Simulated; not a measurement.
**Settings compared: BaAgBi**

Input:

```yaml
crystal:
  lattice:
    - [2.469951, 4.278077, 0.0]
    - [-2.469951, 4.278077, 0.0]
    - [0.0, 0.0, 9.121815]
  atoms:
    - { symbol: Bi, position: [0.3333, 0.3334, 0.75] }
    - { symbol: Bi, position: [0.6666, 0.6667, 0.25] }
    - { symbol: Ba, position: [0.3333, 0.3334, 0.25] }
    - { symbol: Ba, position: [0.6666, 0.6667, 0.75] }
    - { symbol: Ag, position: [0.0, 0.0, 0.0] }
    - { symbol: Ag, position: [0.0, 0.0, 0.5] }
  symmetry: { tolerance: 0.0003 }
kpoints:
  mp_grid: { grid: [4, 4, 2], shift: [0, 0, 0] }
magnetization:
  spin_polarized: false
scf:
  occupations: { method: methfessel_paxton, width: 0.0349 }
hamiltonian:
  pseudopotentials: { kind: paw }
  xc: pbe
basis:
  ecutwfc: 420
output:
  forces: true
  stress: true
  eigenvalues: true
```

Run with:

```bash
dft run input.yaml --threads 1 --pin off --max-ram 2560MiB --backend cpu --events-out ev --progress --plain --runs-dir out
```

Origin of the cell: a database entry, scaled a little.

Output of this run (shortened):

```
SCF iter   1: F=—  HF=-51870.357647 eV  Δρ=3.05e-3  dr2=5.50e-2  defer=3
SCF iter   2: F=—  HF=-51870.349395 eV  S|Δr|=    0.00e0  Δρ=1.57e-3  dr2=1.09e-2  defer=21
SCF iter   3: F=—  HF=-51870.347518 eV  S|Δr|=    0.00e0  Δρ=6.44e-4  dr2=1.05e-3  defer=14
SCF iter   4: F=—  HF=-51870.347374 eV  S|Δr|=    0.00e0  Δρ=1.90e-4  dr2=9.94e-5  defer=14
SCF iter   5: F=—  HF=-51870.347431 eV  S|Δr|=    0.00e0  Δρ=5.62e-5  dr2=1.27e-5  defer=14
SCF iter   6: F=—  HF=-51870.347433 eV  S|Δr|=    0.00e0  Δρ=1.63e-5  dr2=6.47e-7  defer=14
SCF iter   7: F=-51870.347433 eV  HF=-51870.347433 eV  S|Δr|=    0.00e0  Δρ=3.91e-6  dr2=4.28e-8
SCF 1 converged in 7 iterations: F = -51870.347433 eV  dr2 = 4.28e-8
SCF converged after 7 iterations
Stability not checked: this state was not tested for a lower state beside it, because cold or Methfessel-Paxton smearing, or corrected tetrahedra, fill the levels in a way that the test cannot read (fill_not_monotonic; […]
Free energy (F): -51870.347433 eV
Harris-Foulkes:  -51870.347433 eV  (|F-HF|=1.28e-8)
Internal energy: -51870.346633 eV  (E = F + TS)
E sigma→0 (E₀):  -51870.347233 eV
Entropy (-TS):   -0.000801 eV (-0.133 meV/atom)
Fermi energy:    10.087502 eV
--- Per-component energies (eV) ---
  E_band       = -984.057578
  E_kinetic    = 2017.154583
  E_local      = -10225.221209  (includes V_loc(G=0)·N_el)
  E_nonlocal   = 1395.297709
  E_hartree    = 4167.742276
  E_xc         = -1012.812942
  E_vxc        = -1035.514537  (∫ρ·V_xc dr)
  E_paw        = -39585.534206  (= ΣΔE_a)
  E_vpaw       = -1471.262247  (= ΣTr[D̂ρ^β])
  E_aug_tail   = -0.000261  (compensation charges beyond the density's cutoff)
  E_ewald      = -8626.972583
  E_smearing   = -0.000801  (= −TS)
  Σ components = -51870.347433   (vs F -51870.347433, Δ=0.00e0)
--- Forces (eV/Å), atoms counted from 1 ---
  atom   1  Bi     0.000000     0.000000     0.000000
  atom   2  Bi     0.000000     0.000000    -0.000000
  atom   3  Ba     0.000000     0.000000     0.000000
  atom   4  Ba    -0.000000    -0.000000    -0.000000
  atom   5  Ag     0.000000    -0.000000    -0.000000
  atom   6  Ag     0.000000     0.000000    -0.000000
  max |Σ_I F_I| component: 2.78e-17 eV/Å
--- Stress (GPa, compression-positive) ---
       20.177044       0.000000       0.000000
        0.000000      20.177044       0.000000
        0.000000       0.000000      -5.324205
  P = ⅓ Tr σ = 11.6766 GPa (116.766 kbar)
```

The same input was run again with these changes:

1. `scf.occupations.method` methfessel_paxton → gaussian; `scf.occupations.width` 0.0349 → 0.025; `hamiltonian.pseudopotentials` { kind: paw } → { kind: nc, accuracy: standard }
2. `hamiltonian.xc` pbe → revpbe; `basis.xc_grid` default → 2
3. `hamiltonian.pseudopotentials` misspelt as pseudopotential; `scf.max_iter` default → 75

```
 run            end  SCF iterations  P (GPa)  max force component (eV/Å)  moment (μB)  ΔE(σ→0) (meV/atom)
base      converged               7    11.68                       0.000            –                   0
   1      converged              10    10.86                       0.000            –                   –
   2      converged               8    12.99                       0.000            –                   –
   3  input refused               0        –                           –            –                   –
```

Energies are compared only where functional, datasets, charge and starting cell are the same.

Caveats of the base run: no spin-orbit coupling, though heavy elements are present; the k mesh is coarse if the cell is a metal.

Run 1: the cutoff lies below the datasets' advice.

Time of the base run: 3.7 s of wall time on 1 CPU thread(s) of a shared host, from the program's own first density.
